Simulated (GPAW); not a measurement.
ZnS (Wurtzite-2H):

```
Zn S
1.0
     3.81100    0.00000    0.00000
    -1.90550    3.30042    0.00000
     0.00000    0.00000    6.23400
Zn S
2 2
Direct
  0.66667 0.33333 0.50000
  0.33333 0.66667 0.00000
  0.66667 0.33333 0.88500
  0.33333 0.66667 0.38500
```

```yaml
Program: GPAW 26.7.0
Task: relaxation of cell and atoms
Functional: PBEsol
Dispersion: D3(BJ)+ATM
Potentials_or_basis: PAW data sets generated in the run's folder for this functional
Cutoff: 600 eV
Basis: pw
k_mesh: 6 × 6 × 3
Occupations: fermi-dirac, width 0.05 eV
Spin: no spin polarisation
```

At the start: pressure -3.1 GPa; volume 19.60 Å³/atom.

Q: Where does the relaxation end?

A: Over 11 steps the energy falls by 13.5 meV/atom and the volume is 18.79 Å³/atom (-4.2 %); space group P6_3mc (No. 186, to 0.05 Å).

Step by step:
```
step  energy change (eV)  largest force (eV/Å)  pressure (GPa)  volume (Å³)
   1              0.0000                0.3110           -3.08        78.41
   2             -0.0114                0.2730           -2.84        78.09
   3             -0.0464                0.2014           -0.19        75.36
   4             -0.0508                0.0376           -0.84        75.93
   5             -0.0516                0.0387           -0.67        75.77
   6             -0.0535                0.0004            0.09        75.07
   7             -0.0535                0.0107            0.09        75.07
   8             -0.0536                0.0212            0.06        75.09
   9             -0.0538                0.0271            0.04        75.11
  10             -0.0539                0.0246            0.00        75.14
  11             -0.0540                0.0119           -0.01        75.15
```

Final structure:
```xyz
4
Lattice="3.7523 0.0000 0.0000 -1.8762 3.2496 0.0000 0.0000 0.0000 6.1627" Properties=species:S:1:pos:R:3 pbc="T T T"
Zn    1.8762    1.0832    3.1146
Zn    0.0000    2.1664    0.0332
S     1.8762    1.0832    5.4208
S     0.0000    2.1664    2.3394
```

Caveat: the real-space grid changes only in steps as the cell moves.

The GPAW run behind this (4 atoms in its input) took 8.9 min (wall time) on one thread of Intel Xeon at 2.5 GHz (Skylake/Cascade Lake). The host was shared with other jobs.
